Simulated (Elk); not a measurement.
# NaCl under changes of volume

One of the cells (22.249 Å³/atom); the others are scaled copies at fixed shape and fractional positions:

```
Cl Na
1.0
     0.00000    2.81257    2.81257
     2.81257    0.00000    2.81257
     2.81257    2.81257    0.00000
Cl Na
1 1
Cartesian
  2.8126 2.8126 2.8126
  0.0000 0.0000 0.0000
```

The cell is a database's computed one.

| Item | Value |
| --- | --- |
| Program | Elk 11.2.3 (patched build) |
| Functional | PBEsol |
| Potentials or basis | APW+lo converged |
| rgkmax | 10 |
| k mesh | 8 × 8 × 8 |
| Occupations | fermi-dirac, width 0.05 eV |
| Spin | no spin polarisation |

| volume (Å³/atom) | energy over the lowest point (meV/atom) | gap on the mesh (eV) |
| --- | --- | --- |
| 20.504 | ? | ? |
| 20.940 | 4.07 | 5.20 |
| 21.376 | 1.14 | 5.12 |
| 22.249 | 0.00 | 4.96 |
| 22.685 | 1.47 | 4.89 |
| 23.121 | 4.10 | 4.83 |

Problem. What does the run at 20.504 Å³/atom give?

Solution. Energy over the lowest point 8.84 meV/atom; gap on the mesh 5.29 eV.

Worked out: A Birch-Murnaghan fit of order 3 (a polynomial in V^(-2/3)) to the other rows has its minimum at 21.98 Å³/atom with B0 = V·E''(V) = 26 GPa and B' = 4.6. It gives 8.83 meV/atom at 20.504 Å³/atom, against the run's 8.84. A straight line through the other rows of the gap, of slope -3.78 eV per unit of ln V (its deformation potential), extrapolates to 5.28 eV, against the run's 5.29.

Energies are extrapolated to zero smearing.

Time and hardware: 6 timed runs behind this (PBEsol equation of state; inputs of 2 atoms) took 25 to 31 s of wall time each (median 28 s), on 4 threads of Arm Neoverse V1. Launch command: `OMP_NUM_THREADS=4 elk`. The hosts were shared with other jobs, which can slow a run.
